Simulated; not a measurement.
# HfB: how the settings move a relaxation

Aim: see which settings change the result for HfB, by how much, and at what cost.

Computed with an electronic-structure code (reference: DFT, r2SCAN, all-electron LAPW, scalar-relativistic, unless a step's input says otherwise).

## (1) The system as given

The structure is triclinic, space group P1 (No. 1). The conventional cell has a = 3.267 Å, b = 3.267 Å, c = 3.267 Å, α = 60.00°, β = 60.00°, γ = 60.00°. Hf (site symmetry 1) has 6 B at 2.24 to 2.38 Å as nearest neighbours. B (site symmetry 1) is surrounded by 6 Hf at 2.24 to 2.38 Å.

Cell or atoms stand a little off a more symmetric structure (Fm-3m at a tolerance of 0.3 Å), so results at this geometry aren't those of that ideal crystal.

As a file:

```xyz
2
Lattice="0.0000 2.3100 2.3100 2.3100 0.0000 2.3100 2.3100 2.3100 0.0000" Properties=species:S:1:pos:R:3 pbc="T T T"
Hf    2.3144    2.2892    2.3715
B    -0.0480   -0.0515   -0.0109
```

## (2) Reference

File input.yaml:

```yaml
crystal:
  lattice:
    - [0.0, 2.31, 2.31]
    - [2.31, 0.0, 2.31]
    - [2.31, 2.31, 0.0]
  atoms:
    - { symbol: Hf, position: [0.50786298, 0.51876825, 0.48312823] }
    - { symbol: B, position: [-0.00311292, -0.00160108, -0.01918699] }
kpoints:
  mp_grid: { grid: [8, 8, 8] }
scf:
  occupations: { method: fermi_dirac, width: 0.05 }
hamiltonian:
  xc: r2scan
  pseudopotentials: { kind: all_electron, lapw: { basis_error: 0.001 } }
output:
  forces: true
  stress: true
relax:
  f_tol: 0.01
  max_steps: 80
```

The run is started by

```
dft run input.yaml --threads 1 --pin off --max-ram 2048MiB --backend cpu --events-out ev --progress --plain --runs-dir out
```

## (3) Changing settings: dr2_threshold 1.0e-08, dispersion d3bjatm

Changes to input.yaml since step 2:

```diff
@@ -12,2 +12,3 @@
   occupations: { method: fermi_dirac, width: 0.05 }
+  convergence: { dr2_threshold: 1.0e-08 }
 hamiltonian:
@@ -15,2 +16,3 @@
   pseudopotentials: { kind: all_electron, lapw: { basis_error: 0.001 } }
+  dispersion: d3bjatm
 output:
```

What does the calculation give? Wanted: for each run, ending; energy change; pressure; gap; force.

**Answer**, as computed:

```csv
run,ending,energy change,pressure (GPa),gap (eV),force (eV/Å),cycles,time
reference,converged,0,29.1,0.00,0.00,20,3.1 min
"1: dr2_threshold 1.0e-08, dispersion d3bjatm",converged,-154.3 meV/atom (offset of the dispersion model),27.5,0.00,0.00,27,4.2 min
```

The energy moves by -154.3 meV/atom, nearly all of it the dispersion term itself (-154.3 meV/atom); that offset belongs to the model and is no gain or loss of stability; the pressure goes from 29.1 to 27.5 GPa. The structure is not at rest: the sound run finds 29 GPa, so these are no properties of the relaxed crystal. 

Of two timed runs behind this (inputs of 2 atoms), the shorter needed 3.1 min of wall time and the longer 4.2 min, on one thread (processor not recorded). The program was a development build.
